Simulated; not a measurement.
ScS:

```
CELL_PARAMETERS angstrom
0.00000 2.58300 2.58300
2.58300 0.00000 2.58300
2.58300 2.58300 0.00000
ATOMIC_POSITIONS crystal
Sc 0.50000 0.50000 0.50000
S 0.00000 0.00000 0.00000
```

* Program: an electronic-structure code
* Task: relaxation of cell and atoms
* Functional: PBEsol
* Dispersion: D3(BJ)
* Potentials or basis: built-in PAW
* Cutoff: 420 eV (not typed: the program's choice for these potentials)
* k mesh: 9 × 9 × 9
* Occupations: fermi-dirac, width 0.05 eV
* Spin: no spin polarisation

At the start: volume 17.23 Å³/atom.

Task: Where does the relaxation end?

Result: It ends after 4 steps and the volume is 16.43 Å³/atom (-4.7 %); space group Fm-3m (No. 225, to 0.05 Å).

The path:
```tsv
step	energy change (eV)	largest force (eV/Å)	volume (Å³)
1	0.0000	0.0000	34.47
2	-0.0272	0.0000	32.68
3	-0.0275	0.0000	32.86
4	-0.0274	0.0000	32.86
```

Final structure:
```cif
data_structure
_symmetry_space_group_name_H-M 'P 1'
_symmetry_Int_Tables_number 1
_cell_length_a 3.5953
_cell_length_b 3.5953
_cell_length_c 3.5953
_cell_angle_alpha 60.000
_cell_angle_beta 60.000
_cell_angle_gamma 60.000
_cell_volume 32.86
loop_
_atom_site_label
_atom_site_type_symbol
_atom_site_fract_x
_atom_site_fract_y
_atom_site_fract_z
_atom_site_occupancy
Sc1 Sc 0.50000 0.50000 0.50000 1
S1 S 0.00000 0.00000 0.00000 1
```

Caveat: the plane-wave basis is chosen anew once the cell has moved, so the energies of steps on either side of that aren't comparable; the PAW data sets come from PBE, with cores solved anew for the run's functional, which leaves a small shift of forces and pressure.

Time and hardware: the PBEsol+D3(BJ) cell relaxation behind this (2 atoms in its input) needed 2 s on 2 threads of Arm Neoverse V2, with a peak memory of 0.31 GiB. Launch command: `dft run input.yaml --threads 2 --pin off --max-ram 5632MiB --backend cpu --events-out ev --progress --plain --runs-dir out`. The host was shared with other jobs. The program was a development build.
